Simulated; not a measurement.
**Calculated quadrupolar parameters for ZnH₄N₂O₈**

The cell is a COD entry, its atoms then relaxed with PBE in this cell.

```yaml
crystal:
  lattice:
    - [5.75400, 0.00000, 0.00000]
    - [0.00000, 5.97800, 0.00000]
    - [-0.15382, 0.00000, 8.55562]
  atoms:
    - { symbol: Zn, position: [0.50000, 0.00000, 0.50000] }
    - { symbol: Zn, position: [0.50000, 0.50000, 0.00000] }
    - { symbol: H, position: [0.68491, 0.32815, 0.38733] }
    - { symbol: H, position: [0.31509, 0.82815, 0.11267] }
    - { symbol: H, position: [0.31509, 0.67185, 0.61267] }
    - { symbol: H, position: [0.68491, 0.17185, 0.88733] }
    - { symbol: H, position: [0.90144, 0.21666, 0.46927] }
    - { symbol: H, position: [0.09856, 0.71666, 0.03073] }
    - { symbol: H, position: [0.09856, 0.78334, 0.53073] }
    - { symbol: H, position: [0.90144, 0.28334, 0.96927] }
    - { symbol: N, position: [0.24773, 0.34486, 0.29724] }
    - { symbol: N, position: [0.75227, 0.84486, 0.20276] }
    - { symbol: N, position: [0.75227, 0.65514, 0.70276] }
    - { symbol: N, position: [0.24773, 0.15514, 0.79724] }
    - { symbol: O, position: [0.07075, 0.41843, 0.23456] }
    - { symbol: O, position: [0.92925, 0.91843, 0.26544] }
    - { symbol: O, position: [0.92925, 0.58157, 0.76544] }
    - { symbol: O, position: [0.07075, 0.08157, 0.73456] }
    - { symbol: O, position: [0.44952, 0.37842, 0.24093] }
    - { symbol: O, position: [0.55048, 0.87842, 0.25907] }
    - { symbol: O, position: [0.55048, 0.62158, 0.75907] }
    - { symbol: O, position: [0.44952, 0.12158, 0.74093] }
    - { symbol: O, position: [0.23468, 0.23021, 0.42368] }
    - { symbol: O, position: [0.76532, 0.73021, 0.07632] }
    - { symbol: O, position: [0.76532, 0.76979, 0.57632] }
    - { symbol: O, position: [0.23468, 0.26979, 0.92368] }
    - { symbol: O, position: [0.73697, 0.25483, 0.48499] }
    - { symbol: O, position: [0.26303, 0.75483, 0.01501] }
    - { symbol: O, position: [0.26303, 0.74517, 0.51501] }
    - { symbol: O, position: [0.73697, 0.24517, 0.98499] }
```

Atom numbers follow the list; atoms alike are taken as one site, whose name carries the number of the first.

All values are calculated (DFT, PBE, plane waves and PAW, scalar-relativistic, 420 eV cutoff, Γ-centred 4×4×3 k-points, Fermi–Dirac smearing 0.02 eV), not measured.

C_Q = eQV_zz/h, which is 24.18 MHz for Q = 1 b and V_zz = 10²¹ V/m²; η = (V_xx − V_yy)/V_zz. Directions are in the Cartesian axes of the cell vectors above, for the atom listed; none is given where the gradient is under 0.02 or η is above 0.95.

Problem. What field gradients does the calculation give at each kind of site?

Solution. 

```json
{"site": "Zn", "first atom": "1", "first shell": "6 O at 2.05–2.21 Å", "V_zz (10²¹ V/m²)": "-5.65", "η": "0.32", "direction of V_zz (x, y, z)": "0.64 0.77 -0.09"}
{"site": "H3", "first atom": "3", "first shell": "1 O at 0.99 Å; also 1 O at 1.85 Å", "V_zz (10²¹ V/m²)": "3.48", "η": "0.11", "direction of V_zz (x, y, z)": "0.28 -0.46 0.84"}
{"site": "H7", "first atom": "7", "first shell": "1 O at 0.99 Å; also 1 O at 1.97 Å", "V_zz (10²¹ V/m²)": "3.50", "η": "0.11", "direction of V_zz (x, y, z)": "0.96 -0.25 -0.11"}
{"site": "N", "first atom": "11", "first shell": "3 O at 1.22–1.28 Å", "V_zz (10²¹ V/m²)": "-1.52", "η": "0.75", "direction of V_zz (x, y, z)": "0.08 0.86 0.51"}
{"site": "O15", "first atom": "15", "first shell": "1 N at 1.22 Å; also 1 Zn at 3.25 Å", "V_zz (10²¹ V/m²)": "-20.5", "η": "0.90", "direction of V_zz (x, y, z)": "-0.56 -0.43 0.71"}
{"site": "O19", "first atom": "19", "first shell": "1 N at 1.28 Å, 1 Zn at 2.21 Å; also 1 H at 1.85 Å, 1 Zn at 3.18 Å", "V_zz (10²¹ V/m²)": "21.5", "η": "0.49", "direction of V_zz (x, y, z)": "0.90 0.18 -0.40"}
{"site": "O23", "first atom": "23", "first shell": "1 N at 1.28 Å, 1 Zn at 2.15 Å; also 1 H at 1.97 Å", "V_zz (10²¹ V/m²)": "21.6", "η": "0.48", "direction of V_zz (x, y, z)": "-0.05 -0.56 0.83"}
{"site": "O27", "first atom": "27", "first shell": "2 H at 0.99 Å, 1 Zn at 2.05 Å", "V_zz (10²¹ V/m²)": "-12.64", "η": "0.74", "direction of V_zz (x, y, z)": "0.10 0.80 0.59"}
```

At H3 and H7 V_zz points along its bond to O (within 2°) in each case. At O19 and O23 V_zz points along the shorter of its two bonds, to N (within 2°) in each case. At N V_zz stands upright on the plane through its three neighbours (within 3°).

The lattice is static: at room temperature water may turn and average the couplings of its hydrogen.

The relaxation (11 steps) took 2.1 min of wall time (8 min of CPU time) and 1.2 GiB at its peak, on 4 threads of Arm Neoverse V1 (aarch64; 8 cores open to the job, memory cap 8.0 GiB, no GPU), a shared host with a load of 0.5 a core.
